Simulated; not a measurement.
# Equilibrium volume of GeAs by functional

```
Ge As
1.0
    -1.85750    1.85750    2.91600
     1.85750   -1.85750    2.91600
     1.85750    1.85750   -2.91600
Ge As
1 1
Direct
  0.00000 0.00000 0.00000
  0.41400 0.41400 0.00000
```

The geometry is COD entry 1528444, unchecked; take it as a test cell.

All-electron LAPW, scalar-relativistic.

Sampling and basis: a Γ-centred 14×14×14 k mesh, Fermi–Dirac smearing of 0.05 eV, basis error target 0.5 meV/atom, no spin polarisation.

With PBE, a Birch–Murnaghan fit over five volumes gives V0 = 21.11 Å³/atom, B0 = 66.8 GPa and B0′ = 4.73. At the listed cell (20.12 Å³/atom) the functionals give these pressures:

| functional | P (GPa) |
| --- | --- |
| PBE | 3.61 |
| LDA | -1.78 |
| PBEsol | -0.01 |
| r²SCAN | 1.19 |

Problem. Taking the stiffness at this cell, B = B0 + B0′P = 83.8 GPa, to hold for all functionals, estimate each one's zero-pressure volume for this shape.

Solution. Murnaghan's form from the cell, V0 = V (1 − B0′P/B)^(−1/B0′), gives LDA 19.72, PBEsol 20.12, r²SCAN 20.42 Å³/atom, against 21.11 for PBE; in length, LDA -2.3 %, PBEsol -1.6 %, r²SCAN -1.1 % from PBE. Each functional's own stiffness differs, by 20 to 30 % at times, and the shifts of volume are uncertain by as much.

Problem. A second PBEsol run at V/V(cell) = 0.96 gives 3.48 GPa. Use both PBEsol points to improve its estimate.

Solution. The mean modulus over that step is −ΔP/Δln V = 85 GPa. A Murnaghan curve with the same B0′ through both points has B0 = 78 GPa and V0 = 20.12 Å³/atom, which confirms the first estimate of 20.12.

Problem. A second r²SCAN run at V/V(cell) = 0.96 gives 4.86 GPa. Use both r²SCAN points to improve its estimate.

Solution. The mean modulus over that step is −ΔP/Δln V = 90 GPa. A Murnaghan curve with the same B0′ through both points has B0 = 76 GPa and V0 = 20.43 Å³/atom, which confirms the first estimate of 20.42.

Run times: 10 timed runs behind this (inputs of 2 atoms) took 2.3 to 2.7 min of wall time each (median 2.4 min), on one thread of AMD EPYC 7R43 (Zen 3) or Arm Neoverse V1. Launch command: `dft run input.yaml --threads 1 --pin off --max-ram 2048MiB --backend cpu --events-out ev --progress --plain --runs-dir out`. The hosts were shared with other jobs. The program was a development build.
